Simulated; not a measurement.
Collinear states of MnSn2

Theory: DFT PBE, scalar-relativistic, plane waves, PAW.

```cif
data_structure
_symmetry_space_group_name_H-M 'P 1'
_symmetry_Int_Tables_number 1
_cell_length_a 5.4261
_cell_length_b 5.4261
_cell_length_c 5.4261
_cell_angle_alpha 104.472
_cell_angle_beta 104.472
_cell_angle_gamma 120.013
_cell_volume 119.81
loop_
_atom_site_label
_atom_site_type_symbol
_atom_site_fract_x
_atom_site_fract_y
_atom_site_fract_z
_atom_site_occupancy
Mn1 Mn 0.75000 0.75000 0.00000 1
Mn2 Mn 0.25000 0.25000 0.00000 1
Sn1 Sn 0.15900 0.65900 0.81800 1
Sn2 Sn 0.65900 0.84100 0.50000 1
Sn3 Sn 0.84100 0.34100 0.18200 1
Sn4 Sn 0.34100 0.15900 0.50000 1
```

```
plane-wave cutoff                               : 420 eV
Γ-centred k-mesh                                : 8×8×8
occupation rule                                 : Gaussian smearing, 0.1 eV
list of starting moments (μB, in atom order)    : 4 4 0 0 0 0
check for lower electronic states after the SCF : off
```

Each order was relaxed in cell and atoms. Signs run over the atoms with starting moments. Site moments are spin moments in atom-centred spheres that scale with the neighbour distance. The states are those that the runs reached from these starts; a lower one can exist.

**Question.** Starts tried: no spin; ferromagnetic; antiferromagnetic in the cell, signs +-. Which state comes out lowest, and what are the moments?

**Answer.** The lowest state is ferromagnetic, reached from the start “ferromagnetic”, with site moments (μB) Mn +2.48 (×2), Sn -0.07 (×4).

| start | ends | energy above lowest (meV/atom) | site moments (μB) | gap on mesh (eV) | volume (Å³/atom) |
| --- | --- | --- | --- | --- | --- |
| no spin | non-magnetic | 120 | none over 0.05 | metal | 18.83 |
| ferromagnetic | ferromagnetic | 0.00 | Mn +2.48 (×2), Sn -0.07 (×4) | metal | 19.91 |
| antiferromagnetic in the cell, signs +- | antiferromagnetic | 28.3 | Mn +3.04, Mn -3.04 | metal | 20.79 |

Cost: 3 runs of about 22 core-minutes in all, on Arm Neoverse V1 (shared hosts).